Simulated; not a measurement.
The system is NaNiO2.

```xyz
4
Lattice="2.6650 -1.4300 0.0000 2.6650 1.4300 0.0000 -1.9577 0.0000 5.2360" Properties=species:S:1:pos:R:3 pbc="T T T"
Ni    0.0000    0.0000    0.0000
Na    1.6862    0.0000    2.6180
O     3.4469    0.0000    1.0734
O    -0.0746    0.0000    4.1626
```

| Quantity | Value |
| --- | --- |
| Program | unnamed code |
| Task | relaxation of cell and atoms |
| Functional | PBEsol |
| Dispersion | D4 |
| Potentials or basis | built-in PAW |
| Cutoff | 420 eV (not typed: the program's choice for these potentials) |
| k mesh | 11 × 11 × 5 |
| Occupations | fermi-dirac, width 0.05 eV |
| Spin | collinear spin, ferromagnetic start |
| Starting moments | [1.0, 0.0, 0.0, 0.0] μB |

At the start: volume 9.98 Å³/atom.

How do energy, volume and symmetry change on relaxing?

It ends after 10 steps and the volume is 9.65 Å³/atom (-3.3 %); space group C2/m (No. 12, to 0.05 Å); moment 1.00 μB per cell.

Step by step:
| step | energy change (eV) | largest force (eV/Å) | volume (Å³) |
| --- | --- | --- | --- |
| 1 | 0.0000 | 1.2137 | 39.91 |
| 2 | -0.0844 | 0.6278 | 39.30 |
| 3 | -0.1168 | 0.0629 | 38.43 |
| 4 | -0.1170 | 0.0356 | 38.57 |
| 5 | -0.1167 | 0.0234 | 38.72 |
| 6 | -0.1173 | 0.0036 | 38.67 |
| 7 | -0.1174 | 0.0012 | 38.64 |
| 8 | -0.1128 | 0.0011 | 38.64 |
| 9 | -0.1131 | 0.0002 | 38.59 |
| 10 | -0.1128 | 0.0003 | 38.59 |

Final structure:
```yaml
crystal:
  lattice:
    - [2.66287, -1.41280, 0.00441]
    - [2.66287, 1.41280, 0.00441]
    - [-1.94743, 0.00000, 5.12582]
  atoms:
    - { symbol: Ni, position: [0.00000, 0.00000, 0.00000] }
    - { symbol: Na, position: [0.50000, 0.50000, 0.50000] }
    - { symbol: O, position: [0.71439, 0.71439, 0.19437] }
    - { symbol: O, position: [0.28561, 0.28561, 0.80563] }
```

Caveat: the plane-wave basis is chosen anew once the cell has moved, so the energies of steps on either side of that aren't comparable; the pressure holds a Pulay correction of +0.7 GPa for the finite cutoff; a cell with one magnetic atom can't hold antiferromagnetic order, which such compounds often take; the PAW data sets come from PBE, with cores solved anew for the run's functional, which leaves a small shift of forces and pressure.

The PBEsol+D4 cell relaxation behind this (4 atoms in its input) took 46 s of wall time on 2 threads of Intel Xeon 6975P-C (Granite Rapids), with a peak memory of 0.59 GiB. The command was `dft run input.yaml --threads 2 --pin off --max-ram 5632MiB --backend cpu --events-out ev --progress --plain --runs-dir out`. The host was shared, and the program was a development build.
